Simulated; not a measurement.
SnSb: strain energy, fitted

SnSb, Fm-3m, a = 6.086 Å. The structure is a COD entry; whether it is the stable form wasn't checked. The program: PBEsol, PAW, 420 eV, Γ-centred 9×9×4 mesh on 6 atoms, Gaussian smearing 0.10 eV; no spin polarisation. Series: biaxial strain in the a-b plane, c and atoms relaxed; x is the strain in per cent. The axes a, b, c are those of the computed cell (4.302, 4.302, 10.547 Å), along [1 0 1], [0 1 -1], [-1 1 1] of the cell named above. y is the free energy over the unstrained cell, V0 = 28.179 Å³/atom.

| x (%) | y (meV/atom) |
| --- | --- |
| -4.5 | ? |
| -3.0 | 8.23 |
| -1.5 | 1.70 |
| 0.0 | 0.00 |
| 1.5 | 2.96 |
| 3.0 | 7.64 |

**Question.** Fit y = c2 x² + c3 x³ to the other rows, turn c2 into a modulus, and predict the missing energy.

**Answer.** Least squares on the rows shown. y = 0.89072 x² − 0.0078860 x³. In eV per unit strain² c2 is 8.907; M is the biaxial modulus (E = M V0 ε²): 8.907 × 160.2 / (28.179) = 51 GPa. The unstrained cell keeps some stress along the strain, worth a slope of 0.40 meV/atom per %, which the form leaves out. With a term in x⁴ added, the coefficient of x² becomes 1.087, 22 % more, which shows how far this figure hangs on the form. At x = -4.5 the fit asked for gives 18.76 meV/atom. The run gave 20.77 meV/atom, so the fit is 2.01 meV/atom too low, 9.7 % of the span of the series, against an rms of 0.52 meV/atom on the fitted rows. The row lies outside the fitted range. With a term in x⁴ added, a fit to the same known rows predicts 13.38 meV/atom, further off still.

Wall time of the runs with 6 atoms in the input, where recorded: PBEsol single point, 41 s; PBEsol cell relaxation (5 runs), 2.7 to 3.2 min each. They ran on one thread (processor not recorded). Launch command: `dft run input.yaml --threads 1 --pin off --max-ram 1331MiB --backend cpu --events-out ev --progress --plain --runs-dir out`. This isn't a like-for-like benchmark. The program was a development build.
